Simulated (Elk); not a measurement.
## Bi: the change of interstitial charge with volume per atom

Results calculated with Elk 11.2.3 patched, not measured. All-electron APW+lo DFT of a crystal at fixed atoms; charges and moments inside the muffin-tin spheres and between them, moments signed along the start.

Cell of the first row (space group I4/mcm, No. 140):
```
Bi
1.0
     -4.3589     4.3589     2.0235
      4.3589    -4.3589     2.0235
      4.3589     4.3589    -2.0235
Bi
4
Direct
  0.35434 0.85434 0.20869
  0.64566 0.14566 0.79131
  0.85434 0.64566 0.50000
  0.14566 0.35434 0.50000
```

Settings of every row: method all-electron APW+lo; functional PBE; relativity scalar; k mesh 8x8x8; filling fermi-dirac; smearing width 0.0816 eV; radius times cutoff 8; density cutoff 16 1/bohr; wave l max 10; potential l max 7; inner l max 3; radial mesh scale 2; empty states per atom 8; radial step 4; loop limit 120; point nuclei yes; added local orbitals none.

Atom:
```
element  start moment (sign of the seed field)  sphere radius (Å)
     Bi                                      0             1.4817
     Bi                                      0             1.4817
     Bi                                      0             1.4817
     Bi                                      0             1.4817
```

Limits: no spin-orbit coupling on heavy atoms; the cell comes from a prototype or a list of computed structures and needn't be the stable phase.

```
row  volume per atom (Å³)  interstitial charge (electrons)
  1                38.446                           7.2306
  2                39.264                           7.3072
  3                40.082                           7.3790
  4                40.491                           7.4131
  5                  40.9                                ?
  6                41.309                           7.4782
  7                41.718                           7.5093
  8                42.536                           7.5686
  9                43.354                           7.6242
```

Question: what interstitial charge should row 5 give?

Worked fit of interstitial charge. Take t = volume per atom − 41, in Å³. The shown rows have t = -2.554, -1.736, -0.918, -0.509, 0.309, 0.718, 1.536, 2.354. Least squares give interstitial charge = 7.45419 + 0.079436 × t − 0.003121 × t² electrons; a straight line predicts inner rows, each left out in turn, worse (root mean square 0.0059 against 0.00037 electrons). The rows lie off it by -0.0004, 0.0003, 0.0004, 0.0002, -0.0002, -0.0003, -0.0002, 0.0003, a smooth pattern that one more power would take up: the form is only approximate. The withheld row has t = -0.1, so the fit gives 7.45419 + 0.079436 × (-0.1) − 0.003121 × (-0.1)² = 7.4462 electrons.

The calculation gave 7.4462 electrons. The fit meets it to the printed digit.

Run times: 9 timed runs behind this (inputs of 4 atoms) needed 1.7 to 7.6 min of wall time each (median 2.6 min), on one thread of various Arm Neoverse and Intel Xeon processors. Launch command: `OMP_NUM_THREADS=1 elk`. The hosts were shared with other jobs.
